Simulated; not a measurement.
**SiOs: the band gap up the ladder of functionals**

The task here is to estimate one member of a computed series from the others.

Program: an electronic-structure code. PAW datasets, plane waves. The values are computed, spin-unpolarised, and not measurements.

### The structure to begin with

The cell was relaxed beforehand with r2SCAN.

It is cubic, P2_13 (No. 198); conventional cell a = 4.758 Å, 13.46 Å³ an atom. Si has 4 Os at 2.37–2.41 Å; Os has 4 Si at 2.37–2.41 Å.

Structure file:

```cif
data_structure
_symmetry_space_group_name_H-M 'P2_13'
_symmetry_Int_Tables_number 198
_cell_length_a 4.7578
_cell_length_b 4.7578
_cell_length_c 4.7578
_cell_angle_alpha 90.000
_cell_angle_beta 90.000
_cell_angle_gamma 90.000
_cell_volume 107.70
loop_
_atom_site_label
_atom_site_type_symbol
_atom_site_symmetry_multiplicity
_atom_site_Wyckoff_symbol
_atom_site_fract_x
_atom_site_fract_y
_atom_site_fract_z
_atom_site_occupancy
Si1 Si 4 a 0.16445 0.33555 0.66445 1
Os1 Os 4 a 0.87640 0.62360 0.37640 1
```

The first run:

Input file input.yaml:

```yaml
crystal:
  lattice:
    - [4.7578017591, 0.0, 0.0]
    - [0.0, 4.7578017591, 0.0]
    - [0.0, 0.0, 4.7578017591]
  atoms:
    - { symbol: Si, position: [0.1644514198, 0.3355485802, 0.6644514198] }
    - { symbol: Si, position: [0.3355485802, 0.6644514198, 0.1644514198] }
    - { symbol: Si, position: [0.6644514198, 0.1644514198, 0.3355485802] }
    - { symbol: Si, position: [0.8355485802, 0.8355485802, 0.8355485802] }
    - { symbol: Os, position: [0.8764047794, 0.6235952206, 0.3764047794] }
    - { symbol: Os, position: [0.6235952206, 0.3764047794, 0.8764047794] }
    - { symbol: Os, position: [0.3764047794, 0.8764047794, 0.6235952206] }
    - { symbol: Os, position: [0.1235952206, 0.1235952206, 0.1235952206] }
kpoints:
  mp_grid: { grid: [6, 6, 6] }
  band_path:
    path:
      - [[0.0, 0.0, 0.0], [4.069917349425e-52, 0.5, -1.349313570907e-35], [0.5, 0.5, 1.619176285088e-34], [0.0, 0.0, 0.0], [0.5, 0.5, 0.5], [4.069917349425e-52, 0.5, -1.349313570907e-35]]
      - [[0.5, 0.5, 0.5], [0.5, 0.5, 1.619176285088e-34], [0.5, 6.746567854533e-35, 1.754107642179e-34]]
    npoints: 10
hamiltonian:
  xc: pbe
scf:
  occupations: { method: fermi_dirac, width: 0.02 }
  n_extra_bands: 6
output:
  forces: true
  stress: true
  eigenvalues: true
  write_density: true
  write_potential: true
  elf: true
  volumetric_format: npy
```

Launch:

```
$ dft run input.yaml --threads 4 --pin off --max-ram 5529MiB --backend cpu --events-out ev --progress --plain --runs-dir out
```

Among the steps run: PBE bands along the symmetry lines; r2SCAN at the same geometry; Single point with HSE06; PBE+SOC at the same geometry; PBE0 at the same geometry.

One of the session's tables, all rows but one given; the rest of the session is left out.

| level | gap (eV) |
| --- | --- |
| PBE | ? |
| r2SCAN | 0.62 |
| HSE06 | 1.15 |
| PBE+SOC | 0.23 |
| PBE0 | 1.83 |

**Question.** Estimate the row for PBE.

The run gave: gap (eV): 0.52. In the column «gap (eV)» it lies between PBE+SOC (0.23) and r2SCAN (0.62).

Meshes: PBE 6×6×6, r2SCAN 6×6×6, HSE06 4×4×4, PBE+SOC 6×6×6, PBE0 4×4×4

PBE reaches 45 % of the HSE06 value, and r2SCAN 54 %. PBE0 lies 0.68 eV above HSE06, which differs from it by screening the long-range exchange.

Limits of these values: Warnings in the runs' records: stress exchange threshold loose, stress scf threshold loose.

Time and hardware: 5 timed runs behind this (inputs of 8 atoms) took 8.4 to 99 s of wall time each (median 30 s), on 4 threads of Arm Neoverse V1. Of these: PBE band structure, 8.4 s; r2SCAN single point, 8.5 s; HSE06 single point, 94 s; PBE0 single point, 99 s. The times give a sense of scale, and aren't a controlled comparison. The hosts were shared, and the program was a development build.
